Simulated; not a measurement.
**Frozen normal mode in ZnO**

These are results of an electronic-structure code, DFT PBE, scalar-relativistic, plane waves, PAW, not measurements. Cutoff 420 eV, Γ-centred 12×12×6 k-points, Gaussian smearing of 0.05 eV. No spin polarisation. Energies are free energies at this smearing, counted from the undisturbed cell; pressure is positive in compression.

The starting cell (as given, not relaxed at this level; it stands at 4.9 GPa):

```
CELL_PARAMETERS angstrom
3.24940 0.00000 0.00000
-1.62470 2.81406 0.00000
0.00000 0.00000 5.20380
ATOMIC_POSITIONS crystal
Zn 0.33333 0.66667 0.00000
Zn 0.66667 0.33333 0.50000
O 0.33333 0.66667 0.38210
O 0.66667 0.33333 0.88210
```

A zone-centre mode of this cell is frozen in: each atom moves by x times its row below, so x is the largest displacement.
```
atom ux uy uz
 Zn1  -0.145  -0.145  0.000
 Zn2   0.145   0.145  0.000
  O3  -0.707  -0.707  0.000
  O4   0.707   0.707  0.000
```

| x (Å) | ΔE (meV/cell) | force along the mode (eV/Å) | pressure (GPa) | gap on the mesh (eV) |
| --- | --- | --- | --- | --- |
| -0.2000 | 405.5 | 3.71 | 9.4 | 0.82 |
| -0.1500 | 238.5 | 2.96 | 7.6 | 0.84 |
| -0.1000 | 111.4 | 2.11 | 6.2 | 0.81 |
| -0.0500 | 29.4 | 1.14 | 5.3 | 0.80 |
| 0.0000 | 0.0 | 0.00 | 4.9 | 0.80 |
| 0.0500 | 33.4 | -1.38 | 5.3 | 0.80 |
| 0.1000 | 143.3 | -3.08 | 6.5 | 0.81 |
| 0.1500 | 347.7 | -5.18 | 8.5 | 0.83 |
| 0.1750 | 492.4 | -6.42 | 10.0 | 0.82 |
| 0.2000 | 669.8 | -7.80 | 11.7 | 0.79 |

Run times: 9 of the runs behind this (PBE single point; inputs of 4 atoms) needed 9.7 to 20 s of wall time each (median 16 s), on 1 to 2 threads of AMD EPYC 7R43 (Zen 3) or Arm Neoverse V1. Launch command of the longest: `dft run input.yaml --threads 2 --pin off --max-ram 5120MiB --backend cpu --events-out ev --progress --plain --runs-dir out`. The hosts were shared, and the program was a development build.
